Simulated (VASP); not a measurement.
ThN:

```
CELL_PARAMETERS angstrom
0.00000 2.57200 2.57200
2.57200 0.00000 2.57200
2.57200 2.57200 0.00000
ATOMIC_POSITIONS crystal
Th 0.00000 0.00000 0.00000
N 0.50000 0.50000 0.50000
```

- Program: VASP 6.6.1
- Task: single point
- Functional: PBE
- Potentials or basis: VASP PAW PBE potentials, release 64 (Th, N)
- Cutoff: 520 eV
- k mesh: 9 × 9 × 9
- Occupations: fermi-dirac, width 0.05 eV
- Spin: no spin polarisation

On this cell: pressure 3.3 GPa; largest force zero by symmetry; band gap on the k mesh none (metal or under the smearing width).

The same run follows on a disturbed copy (atoms moved at random, drawn with an rms of 0.05 Å):

```
CELL_PARAMETERS angstrom
0.00000 2.57200 2.57200
2.57200 0.00000 2.57200
2.57200 2.57200 0.00000
ATOMIC_POSITIONS crystal
Th 0.99279 0.99422 0.99495
N 0.50179 0.49289 0.49768
```

Task: What does the disturbed cell give?

Result: The energy (extrapolated to zero smearing) moves by +2.1 meV/atom; pressure 3.4 GPa; largest force 0.236 eV/Å; band gap on the k mesh none (metal or under the smearing width).

Forces on the atoms (eV/Å):
```
Th   0.024  0.197  0.128
N   -0.024 -0.197 -0.128
```

Caveats: spin-orbit coupling is left out, which moves the levels of the heavy elements.

Run times: of two timed runs behind this (PBE single point; inputs of 2 atoms), the shorter took 18 s of wall time and the longer 2.3 min, on one MPI rank of Intel Xeon Platinum 8559C (Emerald Rapids). Launch command: `mpirun -np 1 vasp_std > vasp.out`. The hosts were shared with other jobs, which can slow a run.
